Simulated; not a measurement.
**WS2: relaxation of cell and atoms with PBE**

The system is WS2, a slab with vacuum.

```
CELL_PARAMETERS angstrom
3.18312 0.00000 0.00000
-1.59156 2.75666 0.00000
0.00000 0.00000 35.18056
ATOMIC_POSITIONS crystal
W 0.33333 0.66667 0.59232
W 0.33333 0.66667 0.22340
W 0.66667 0.33333 0.77660
W 0.66667 0.33333 0.40768
S 0.33333 0.66667 0.82115
S 0.33333 0.66667 0.45202
S 0.66667 0.33333 0.63662
S 0.66667 0.33333 0.26774
S 0.33333 0.66667 0.73226
S 0.33333 0.66667 0.36338
S 0.66667 0.33333 0.54798
S 0.66667 0.33333 0.17885
```

| Quantity | Value |
| --- | --- |
| Program | unnamed code |
| Task | relaxation of cell and atoms |
| Functional | PBE |
| Potentials or basis | built-in PAW |
| Cutoff | 420 eV (not typed: the program's choice for these potentials) |
| k mesh | 7 × 7 × 1 |
| Occupations | fermi-dirac, width 0.05 eV |
| Spin | no spin polarisation |

```json
{
  "Relaxed volume": "27.74 Å³/atom",
  "Relaxed cell": "a = 3.188 Å, b = 3.188 Å, c = 37.823 Å, α = 90.00°, β = 90.00°, γ = 120.00°",
  "Space group after relaxing (to 0.05 Å)": "P-3m1 (No. 164)",
  "Energy gained by relaxing": "5.1 meV/atom",
  "Ionic steps": "10",
  "Band gap on the k mesh": "1.79 eV, indirect (least direct gap 2.41 eV)"
}
```

The path:
| step | energy change (eV) | largest force (eV/Å) | volume (Å³) |
| --- | --- | --- | --- |
| 1 | 0.0000 | 0.2306 | 308.70 |
| 2 | -0.0395 | 0.0631 | 317.93 |
| 3 | -0.0500 | 0.0648 | 321.37 |
| 4 | -0.0543 | 0.0891 | 329.42 |
| 5 | -0.0566 | 0.0241 | 329.74 |
| 6 | -0.0569 | 0.0047 | 331.24 |
| 7 | -0.0569 | 0.0025 | 332.45 |
| 8 | -0.0569 | 0.0017 | 332.76 |
| 9 | -0.0569 | 0.0010 | 332.88 |
| 10 | -0.0609 | 0.0014 | 332.88 |

Final structure:
```xyz
12
Lattice="3.1879 0.0000 0.0000 -1.5939 2.7608 0.0000 0.0000 0.0000 37.8226" Properties=species:S:1:pos:R:3 pbc="T T T"
W     0.0000    1.8405   22.5991
W     0.0000    1.8405    7.8335
W     1.5939    0.9203   29.9892
W     1.5939    0.9203   15.2235
S     0.0000    1.8405   31.5601
S     0.0000    1.8405   16.7944
S     1.5939    0.9203   24.1701
S     1.5939    0.9203    9.4045
S     0.0000    1.8405   28.4181
S     0.0000    1.8405   13.6526
S     1.5939    0.9203   21.0282
S     1.5939    0.9203    6.2625
```

Levels at points of the mesh, in eV from the valence-band top:
```csv
k point,band 50,band 51,band 52,band 53,band 54,band 55
"(0.00, 0.00, 0.00)",-0.23,-0.10,0.00,2.72,2.72,2.72
```

Run time: 37 s on 4 threads of Arm Neoverse V2, with other jobs on the host, peak memory 0.91 GiB.

Caveat: odd divisions of the mesh miss points on the zone boundary, where band edges often lie, so the gap on the mesh can be too wide; the plane-wave basis is chosen anew once the cell has moved, so the energies of steps on either side of that aren't comparable; spin-orbit coupling is left out, which moves the levels of the heavy elements; without dispersion, layers of such crystals drift apart on relaxing, which shifts levels and gaps; volumes and pressures include the vacuum. PBE gaps usually lie below the measured ones, often by a third to a half.
